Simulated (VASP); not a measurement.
Crystal: LuAs.

```
Lu As
1.0
     0.00000    2.83819    2.83819
     2.83819    0.00000    2.83819
     2.83819    2.83819    0.00000
Lu As
1 1
Direct
  0.50000 0.50000 0.50000
  0.00000 0.00000 0.00000
```

The cell is a database's computed one.

* Program: VASP 6.6.1
* Task: relaxation of cell and atoms
* Functional: BEEF-vdW
* Potentials or basis: VASP PAW PBE potentials, release 64 (Lu, As)
* Cutoff: 600 eV
* k mesh: 8 × 8 × 8
* Occupations: fermi-dirac, width 0.05 eV
* Spin: no spin polarisation

At the start: pressure 2.1 GPa; volume 22.86 Å³/atom.

Task: Where does the relaxation end?

Result: Over 3 steps the energy falls by 3.9 meV/atom and the volume is 23.47 Å³/atom (+2.7 %); space group Fm-3m (No. 225, to 0.05 Å).

Step by step:
```
step  energy change (eV)  largest force (eV/Å)  pressure (GPa)  volume (Å³)
   1              0.0000                0.0000            2.08        45.73
   2             -0.0048                0.0000           -1.18        47.72
   3             -0.0077                0.0000           -0.02        46.94
```

Final structure:
```xyz
2
Lattice="0.0000 2.8632 2.8632 2.8632 0.0000 2.8632 2.8632 2.8632 0.0000" Properties=species:S:1:pos:R:3 pbc="T T T"
Lu    2.8632    2.8632    2.8632
As    0.0000    0.0000    0.0000
```

Caveat: the PAW data sets were made with another functional, which shifts forces and pressure a little.

The BEEF-vdW cell relaxation behind this (2 atoms in its input) needed 2.4 min of wall time on one MPI rank of AMD EPYC 9R45 (Zen 5). Launch command: `mpirun -np 1 vasp_std > vasp.out`. The host was shared with other jobs.
